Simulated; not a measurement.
How far is PAW off for ZnNi?

```
CELL_PARAMETERS angstrom
2.87922 0.00000 0.00000
0.00000 2.87922 0.00000
0.00000 0.00000 2.90830
ATOMIC_POSITIONS crystal
Zn 0.50000 0.50000 0.50000
Ni 0.00000 0.00000 0.00000
```

Atom numbers follow the list: Zn1, Ni2.

Conventional cell: a = 2.879 Å, b = 2.879 Å, c = 2.908 Å, α = 90.00°, β = 90.00°, γ = 90.00°. Zn (atom 1) has 8 Ni at 2.50 Å as nearest neighbours. Ni (atom 2) is surrounded by 8 Zn at 2.50 Å.

The cell comes from COD entry 1523806, which wasn't checked; take it as a given geometry. It is an old determination, and later ones may differ. The listed cell was then made from it by scaling, straining or moving an atom.

Methods: DFT, PBE, PAW with the program's default frozen-core files, scalar-relativistic; DFT, PBE, all-electron LAPW, scalar-relativistic.

For PAW: a Γ-centred 13×13×13 k mesh, Fermi–Dirac smearing of 0.08 eV, cutoff 420 eV, spin-polarised from start moments Ni2 1.5 μB (the moments died away, and the run ended non-magnetic). LAPW targets a basis error of 0.25 meV/atom. The runs share mesh, smearing and spin set-up. Plane-wave (PAW) pressures include the program's estimate of the Pulay term.

Stress and pressure are positive in compression.

The change that made this cell: x and y strained by -1 %, z held.

PAW results:

```
       quantity   PAW
 pressure (GPa)  0.35
stress xx (GPa)  0.27
stress zz (GPa)  0.51
```

(1) What does all-electron LAPW give for the same quantities?

Answers

(1) 
```csv
quantity,LAPW
pressure (GPa),0.34
stress xx (GPa),0.26
stress zz (GPa),0.50
```

Timing: of two timed runs behind this (inputs of 2 atoms), the shorter took 17 s of wall time and the longer 1.9 min, on one thread (processor not recorded). The program was a development build.
